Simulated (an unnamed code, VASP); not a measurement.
# CsI: VASP beside the unnamed code

The input INCAR:

```
SYSTEM = CsI
ALGO     = Fast           ! electronic algorithm
EDIFF    = 1E-6           ! SCF threshold, eV
ENCUT    = 520            ! plane-wave cutoff, eV
ISIF     = 2              ! what is computed and relaxed
ISMEAR   = 0              ! smearing method
LASPH    = .True.         ! aspherical terms in the spheres
LCHARG   = .True.         ! write CHGCAR
LELF     = .True.         ! ELF
LREAL    = .False.        ! projectors in reciprocal space
LVHAR    = .True.       
LWAVE    = .False.        ! write WAVECAR
NBANDS   = 24             ! bands
NELM     = 100            ! most SCF steps
PREC     = Accurate       ! precision mode
SIGMA    = 0.05           ! smearing width, eV
```

KPOINTS

```
k-points
0
Gamma
  6 4 6
  0 0 0
```

The input POSCAR:

```
CsI
1.0
    5.5254198900      0.0000000000      0.0000000000
    0.0000000000      7.8330533400      0.0000000000
    0.0000000000      0.0000000000      5.4913686400
Cs I
2 2
Direct
    0.0000000000      0.0000000000      0.2418158700
    0.5000000000      0.5000000000      0.7581841300
    0.0000000000      0.5000000000      0.2623462500
    0.5000000000      0.0000000000      0.7376537500
```

Input for the unnamed code:

```yaml
crystal:
  lattice:
    - [5.52541989, 0.0, 0.0]
    - [0.0, 7.83305334, 0.0]
    - [0.0, 0.0, 5.49136864]
  atoms:
    - { symbol: Cs, position: [0.0, 0.0, 0.24181587] }
    - { symbol: Cs, position: [0.5, 0.5, 0.75818413] }
    - { symbol: I, position: [0.0, 0.5, 0.26234625] }
    - { symbol: I, position: [0.5, 0.0, 0.73765375] }
basis:
  ecutwfc: 420
kpoints:
  mp_grid: { grid: [6, 4, 6] }
hamiltonian:
  xc: lda
scf:
  occupations: { method: gaussian, width: 0.05 }
output:
  forces: true
  stress: true
  eigenvalues: true
  write_density: true
  write_potential: true
  elf: true
  volumetric_format: npy
```

The cell comes from a database or a generator and needn't be the stable form of this composition.

Alike in both runs: task single point; functional LDA; k mesh 6 × 4 × 6; occupations gaussian, width 0.05 eV; no spin polarisation.

|  | VASP | unnamed code |
| --- | --- | --- |
| version | VASP 6.6.1 | unnamed code |
| potentials or method | VASP PAW LDA potentials, release 64 (Cs_sv, I) | scalar-relativistic, plane waves, PAW |
| plane-wave cutoff (eV) | 520 | 420 |
| valence electrons in the cell | 32 | 52 |

The unnamed code gave:

| Item | Value |
| --- | --- |
| gap on the k mesh at the Fermi level (eV) | 3.54 |
| least direct gap on the mesh (eV) | 3.54 |
| pressure (GPa) | -1.3 |
| largest component of the traceless stress (GPa) | 0.05 |
| rms of the force components (eV/Å) | 0.010 |

Problem. Which values does VASP return?

Solution. gap on the k mesh at the Fermi level (eV): 3.54; least direct gap on the mesh (eV): 3.54; pressure (GPa): -1.2; largest component of the traceless stress (GPa): 0.05; rms of the force components (eV/Å): 0.010.

Atom by atom the forces differ by 0.000 eV/Å (rms over components). The two sets of potentials don't hold the same shells in valence.

Caveats: spin-orbit coupling is left out, which moves the levels of the heavy elements. A k mesh can miss the band edges.

How long it took:

|  | VASP | unnamed code |
| --- | --- | --- |
| wall time | not given | 13 s |
| run on | 1 core | 1 thread |
| processor | Intel Xeon Platinum 8375C (Ice Lake) | not recorded |
| launch command | `mpirun -np 1 vasp_std > vasp.out` | `dft run input.yaml --threads 1 --pin off --max-ram 1228MiB --backend cpu --events-out ev --progress --plain --runs-dir out` |

Each run was timed once on a host shared with other jobs, which can slow it. A time includes anything else that the run computed. The unnamed code was a development build. These times show the scale of the cost.
